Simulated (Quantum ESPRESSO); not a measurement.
TmSb under changes of volume

One of the cells (28.448 Å³/atom); the others are scaled copies at fixed shape and fractional positions:

```xyz
2
Lattice="0.0000 3.0527 3.0527 3.0527 0.0000 3.0527 3.0527 3.0527 0.0000" Properties=species:S:1:pos:R:3 pbc="T T T"
Tm    3.0527    3.0527    3.0527
Sb    0.0000    0.0000    0.0000
```

| Quantity | Value |
| --- | --- |
| Program | Quantum ESPRESSO 7.5 |
| Functional | rev-vdW-DF2 |
| Potentials or basis | SSSP 1.3 efficiency PBE |
| Cutoff | 748 eV |
| Density cutoff | 5987 eV |
| k mesh | 4 × 4 × 4 |
| Occupations | fermi-dirac, width 0.05 eV |
| Spin | collinear spin, ferromagnetic start |
| Starting moments | [2.0, 0.0] μB |

| volume (Å³/atom) | energy over the lowest point (meV/atom) | pressure (GPa) | moment (μB per cell) |
| --- | --- | --- | --- |
| 26.741 | ? | ? | ? |
| 27.310 | 39.86 | 4.5 | 1.50 |
| 27.879 | 14.97 | 3.1 | 1.48 |
| 28.448 | 17.33 | 1.9 | 1.52 |
| 29.017 | 1.14 | 0.9 | 1.50 |
| 29.586 | 0.00 | -0.3 | 1.51 |
| 30.155 | 44.27 | -1.2 | 1.50 |

Problem. What does the run at 26.741 Å³/atom give?

Solution. Energy over the lowest point 58.32 meV/atom; pressure 5.9 GPa; moment 1.48 μB per cell.

The energies don't lie on one smooth curve, so no fit is given. The run at 30.155 Å³/atom lies farthest off, from a change of basis, grid or state.

Energies are extrapolated to zero smearing.

Caveats: all runs use coarse meshes; the potentials were made for another functional, which shifts forces and pressure; the magnetic or orbital state may not be the lowest; without U or exact exchange the f levels are misplaced, which can close gaps and shift moments and volumes.

Run times: 7 timed runs behind this (rev-vdW-DF2 single point; inputs of 2 atoms) needed 4.7 to 6.1 min of wall time each (median 5.4 min), on one thread of Arm Neoverse V1. Launch command: `OMP_NUM_THREADS=1 pw.x -in pw.in > pw.out`. The hosts were shared, so the times are rough.
